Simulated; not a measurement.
Cu3Pt: the effect of functional

The system is Cu3Pt.

```
CELL_PARAMETERS angstrom
3.65986 0.00000 0.00000
0.00000 3.65986 0.00000
0.00000 0.00000 3.65986
ATOMIC_POSITIONS crystal
Pt 0.00000 0.00000 0.00000
Cu 0.50000 0.50000 0.00000
Cu 0.50000 0.00000 0.50000
Cu 0.00000 0.50000 0.50000
```

The cell isn't the ideal one: volume scaled by 0.96.

Alike in all runs:

* Program: an electronic-structure code
* Task: single point
* Potentials or basis: built-in PAW
* k mesh: 7 × 7 × 7
* Occupations: fermi-dirac, width 0.05 eV
* Spin: no spin polarisation

```csv
functional,cutoff,pressure (GPa)
LDA,420 eV (not typed: the program's choice for these potentials),?
PBEsol,420 eV (not typed: the program's choice for these potentials),1.4
r2SCAN,500 eV (not typed: the program's choice for these potentials),4.3
```

What does the run with functional LDA give?

Pressure -4.9 GPa.

Caveats: the PAW data sets come from PBE, with cores solved anew for the run's functional, which leaves a small shift of forces and pressure.

Runs at the PBE level aren't shown here.

Wall time of the runs with 4 atoms in the input: LDA single point, 3.6 s; PBEsol single point, 4.3 s; r2SCAN single point, 7.7 s. They ran on one thread of Intel Xeon at 2.3 GHz. This isn't a like-for-like benchmark. The hosts were shared, so the times are rough. The program was a development build.
